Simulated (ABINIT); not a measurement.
A run of ABINIT 10.8.3 (patched build) is set up as follows.

File run.abi:

```
pp_dirpath "./"
pseudos "As.upf, Ti.upf"

acell 6.9545464664 6.9545464664 11.3830809715
rprim
     1.0000000000     0.0000000000     0.0000000000
    -0.5000000000     0.8660254038     0.0000000000
     0.0000000000     0.0000000000     1.0000000000
ntypat 2
znucl 33 22
natom 4
typat 1 1 2 2
chkprim 0
chksymtnons 0
tolsym 1.0e-6
xred
            1/3            2/3            1/4
            2/3            1/3            3/4
            0.0            0.0            0.0
            0.0            0.0            1/2

ecut 42.0
ecutsm 0.5

kptopt 1
ngkpt 6 6 4
nshiftk 1
shiftk 0.0 0.0 0.0

ixc 7

nband 33
occopt 3
tsmear 0.05 eV

nstep 80
tolvrs 1.0e-12

iomode 3
prteig 0
prtebands 0
prtwf 0
prtden 0

ionmov 2
optcell 2
ntime 50
tolmxf 2.0e-5
dilatmx 1.08
```

Potentials or basis: PseudoDojo NC SR LDA v0.4.1 standard.

Launch:

```bash
$ mpirun --bind-to none -np 4 abinit run.abi > log 2>&1
```

(1) What does it give for the relaxed volume?

(2) Estimate the band gap on the k mesh.

(3) What does it give for the space group after relaxing (to 0.05 Å)?

Results:

(1) 16.65 Å³/atom.

(2) none (metal or under the smearing width).

(3) P6_3/mmc (No. 194).

Run time: a run of the LDA cell relaxation behind this (4 atoms in its input) needed 13 min of wall time on 4 MPI ranks of Arm Neoverse V1. The host was shared with other jobs.
